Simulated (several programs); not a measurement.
Many methods on one cell: Rb2SnCl6 (Fm-3m)

A 9-atom cell of Rb2SnCl6 started from a crystallographic database, relaxed with r2SCAN in the unnamed code, was computed with several methods. Space group Fm-3m (No. 225), cubic; conventional cell a = 10.187 Å, 29.36 Å³ an atom. Around Rb lie 12 Cl at 3.60 Å; around Sn lie 6 Cl at 2.45 Å; around Cl lie 1 Sn at 2.45 Å and 4 Rb at 3.60 Å. Spin-unpolarised throughout; all numbers are computed.

```
CELL_PARAMETERS angstrom
0.00000 5.09333 5.09333
5.09333 0.00000 5.09333
5.09333 5.09333 0.00000
ATOMIC_POSITIONS crystal
Rb 0.25000 0.25000 0.25000
Rb 0.75000 0.75000 0.75000
Sn 0.00000 0.00000 0.00000
Cl 0.75967 0.24033 0.24033
Cl 0.24033 0.75967 0.24033
Cl 0.24033 0.75967 0.75967
Cl 0.75967 0.24033 0.75967
Cl 0.24033 0.24033 0.75967
Cl 0.75967 0.75967 0.24033
```

Gaps and times are for a single point on this cell; volume and bulk modulus come from each method's own relaxation or energy curve at fixed shape, which is too stiff where a cell has free coordinates or axes. Times are rough, from shared hosts (Arm Neoverse V1; NVIDIA H100 80GB HBM3), and each method has its own mesh and cell size. A double dagger marks a value from a curve with shape and coordinates held. A star marks a curve whose lowest point is an end point. PM6 (MOPAC), PM7 (MOPAC), GFN1-xTB (tblite), GFN2-xTB (tblite) treat a cluster of cells at its zone centre, which samples few k points: where these miss a band edge, the gap comes out too large for that reason alone. Gaps from k meshes are read at a limited set of points (mesh, symmetry points, PBE's band edges), so each method's own least gap may be somewhat smaller. xTB and the PM methods were fitted mostly to molecules, and can miss a solid's gap by electronvolts. Minimal bases can be far off for gaps. Times of the plane-wave rungs are withheld (a dash), since they come from other jobs, hosts and meshes; the meshes of hybrids and Hartree-Fock don't converge their gaps to the digits shown. GLLB-SC's gap includes the derivative discontinuity. d marks a direct gap, i an indirect one (no mark: not told apart), a dash a value that wasn't computed or didn't pass its checks.

```
                          method              kind  gap (eV)  own volume (Å³/atom)  bulk modulus (GPa)  atoms computed  processor time
               GFN1-xTB (tblite)     tight binding      1.60                26.89‡                 36‡         cluster               –
light PBE (260 eV, its own mesh)  light plane-wave    2.56 d                     –                   –               9           2.6 s
                     PM7 (MOPAC)    semi-empirical      5.34                30.43‡                 58‡         cluster               –
               GFN2-xTB (tblite)     tight binding      1.73               32.04*‡                   –         cluster               –
                     PM6 (MOPAC)    semi-empirical      8.41                     –                   –         cluster               –
                             PBE         semilocal    2.58 d                 31.62                 29‡               9               –
                         PBE+SOC         semilocal    2.56 d                     –                   –               9               –
                  PBE/SZV (CP2K)       small basis    2.49 d                     –                   –               9               –
                          r2SCAN         semilocal    3.05 d                 29.36                 36‡               9               –
                 PBE/DZVP (CP2K)       small basis    2.48 d                31.26‡                 28‡               9               –
                            PBE0            hybrid    4.63 d                     –                   –               9               –
                           HSE06            hybrid    3.89 d                     –                   –               9               –
                  GLLB-SC (GPAW)   model potential      4.83                     –                   –               9               –
```

Against HSE06 (3.89 eV) the nearest gap at the points sampled is that of PBE0 (+0.74 eV) and the farthest that of PM6 (MOPAC) (+4.51 eV). HSE06 is only a yardstick of convenience, and nearness to it can be luck.

Volumes against r2SCAN's: PBE +7.7 %.

Only the rows marked +SOC include spin-orbit coupling.
